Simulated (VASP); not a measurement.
CrBr2:

```xyz
3
Lattice="3.7447 -1.8311 0.0000 3.7447 1.8311 0.0000 -0.7268 0.0000 6.4659" Properties=species:S:1:pos:R:3 pbc="T T T"
Br    2.0956    0.0000    4.9579
Br    4.6669    0.0000    1.5080
Cr    0.0000    0.0000    0.0000
```

The cell is a database's computed one.

| Quantity | Value |
| --- | --- |
| Program | VASP 6.6.1 |
| Task | relaxation of cell and atoms |
| Functional | RPBE |
| Dispersion | D3 |
| Potentials or basis | VASP PAW PBE potentials, release 64 (Br, Cr_pv) |
| Cutoff | 600 eV |
| k mesh | 6 × 6 × 3 |
| Occupations | fermi-dirac, width 0.05 eV |
| Spin | collinear spin, ferromagnetic start |
| Starting moments | [0.0, 0.0, 3.0] μB |

At the start: pressure -0.2 GPa; volume 29.56 Å³/atom.

How do energy, volume and symmetry change on relaxing?

Over 18 steps the energy falls by 7.6 meV/atom and the volume is 27.73 Å³/atom (-6.2 %); space group C2/m (No. 12, to 0.05 Å); moment 4.00 μB per cell.

Step by step:
| step | energy change (eV) | largest force (eV/Å) | pressure (GPa) | volume (Å³) |
| --- | --- | --- | --- | --- |
| 1 | 0.0000 | 0.1376 | -0.21 | 88.67 |
| 2 | -0.0052 | 0.0938 | -0.31 | 88.18 |
| 3 | -0.0133 | 0.0774 | -0.60 | 86.69 |
| 4 | -0.0168 | 0.0564 | -0.24 | 85.57 |
| 5 | -0.0180 | 0.0813 | 0.15 | 84.44 |
| 6 | -0.0190 | 0.0737 | 0.13 | 84.27 |
| 7 | -0.0206 | 0.0513 | 0.05 | 83.77 |
| 8 | -0.0206 | 0.0452 | 0.03 | 83.63 |
| 9 | -0.0213 | 0.0340 | 0.01 | 83.63 |
| 10 | -0.0222 | 0.0073 | -0.02 | 83.62 |
| 11 | -0.0223 | 0.0089 | 0.00 | 83.53 |
| 12 | -0.0224 | 0.0176 | 0.03 | 83.41 |
| 13 | -0.0224 | 0.0378 | 0.11 | 83.16 |
| 14 | -0.0225 | 0.0243 | 0.06 | 83.32 |
| 15 | -0.0225 | 0.0188 | 0.03 | 83.33 |
| 16 | -0.0226 | 0.0074 | -0.05 | 83.34 |
| 17 | -0.0227 | 0.0083 | -0.04 | 83.28 |
| 18 | -0.0227 | 0.0095 | -0.02 | 83.20 |

Final structure:
```yaml
crystal:
  lattice:
    - [3.56179, -1.83248, -0.00037]
    - [3.56179, 1.83248, -0.00037]
    - [-0.69611, 0.00000, 6.37356]
  atoms:
    - { symbol: Br, position: [0.35594, 0.35594, 0.75529] }
    - { symbol: Br, position: [0.64406, 0.64406, 0.24471] }
    - { symbol: Cr, position: [0.00000, 0.00000, 0.00000] }
```

Caveat: the PAW data sets were made with another functional, which shifts forces and pressure a little.

Run time: the RPBE+D3 cell relaxation behind this (3 atoms in its input) took 15 min of wall time on one MPI rank of Intel Xeon 6975P-C (Granite Rapids). Command: `mpirun -np 1 vasp_std > vasp.out`. The host was shared with other jobs.
